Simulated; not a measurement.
**Al3BC3: Field gradients at the nuclei**

The cell is a Materials Project structure (computed, not necessarily an observed phase), ions relaxed with PBE at fixed cell.

```yaml
crystal:
  lattice:
    - [3.42745, 0.00000, 0.00000]
    - [-1.71373, 2.96826, 0.00000]
    - [0.00000, 0.00000, 15.88766]
  atoms:
    - { symbol: Al, position: [0.00000, 0.00000, 0.25000] }
    - { symbol: Al, position: [0.00000, 0.00000, 0.75000] }
    - { symbol: Al, position: [0.33333, 0.66667, 0.12209] }
    - { symbol: Al, position: [0.66667, 0.33333, 0.87791] }
    - { symbol: Al, position: [0.66667, 0.33333, 0.62209] }
    - { symbol: Al, position: [0.33333, 0.66667, 0.37791] }
    - { symbol: B, position: [0.00000, 0.00000, 0.00000] }
    - { symbol: B, position: [0.00000, 0.00000, 0.50000] }
    - { symbol: C, position: [0.33333, 0.66667, 0.25000] }
    - { symbol: C, position: [0.66667, 0.33333, 0.75000] }
    - { symbol: C, position: [0.00000, 0.00000, 0.09078] }
    - { symbol: C, position: [0.00000, 0.00000, 0.90922] }
    - { symbol: C, position: [0.00000, 0.00000, 0.59078] }
    - { symbol: C, position: [0.00000, 0.00000, 0.40922] }
```

Sites (sets of like atoms) are named by element and the number of their first atom in this list.

Level of theory: DFT, PBE, plane waves and PAW, scalar-relativistic, 420 eV cutoff, Γ-centred 9×9×2 k-points, Fermi–Dirac smearing 0.02 eV.

Conventions: |V_zz| ≥ |V_yy| ≥ |V_xx|, η = (V_xx − V_yy)/V_zz, C_Q = eQV_zz/h.

²⁷Al: I = 5/2, Q = 146.6 mb; B-11: I = 3/2, Q = 40.59 mb. Quadrupole moments are those of Pyykkö's year-2017 table.

| site | atoms (order as listed) | first shell | V_zz (10²¹ V/m²) | η | C_Q (MHz) |
| --- | --- | --- | --- | --- | --- |
| Al1 | 1, 2 | 3 C at 1.98 Å; also 2 C at 2.53 Å | 7.46 | 0.00 | 26.5 |
| Al3 | 3, 4, 5, 6 | 4 C at 2.03–2.04 Å | 0.66 | 0.00 | 2.34 |
| B | 7, 8 | 2 C at 1.44 Å, angle 180°; also 6 Al at 2.77 Å | -4.12 | 0.00 | -4.05 |
| C9 | 9, 10 | 5 Al at 1.98–2.03 Å | 0.42 | 0.00 | – |
| C11 | 11, 12, 13, 14 | 1 B at 1.44 Å, 3 Al at 2.04 Å; also 1 Al at 2.53 Å | -0.82 | 0.00 | – |

An axis of threefold or higher order runs through Al1, Al3, B, C9 and C11, so V_zz lies along it and η is zero.

C has no stable isotope with a ground-state quadrupole moment in the table, so no C_Q is given.

The relaxation (2 steps) took 18 s of wall time (18 s of CPU time) and 0.46 GiB at its peak, on 1 thread of Arm Neoverse V2 (aarch64; 8 cores open to the job, memory cap 2.5 GiB, no GPU), a shared host with a load of 0.8 a core.
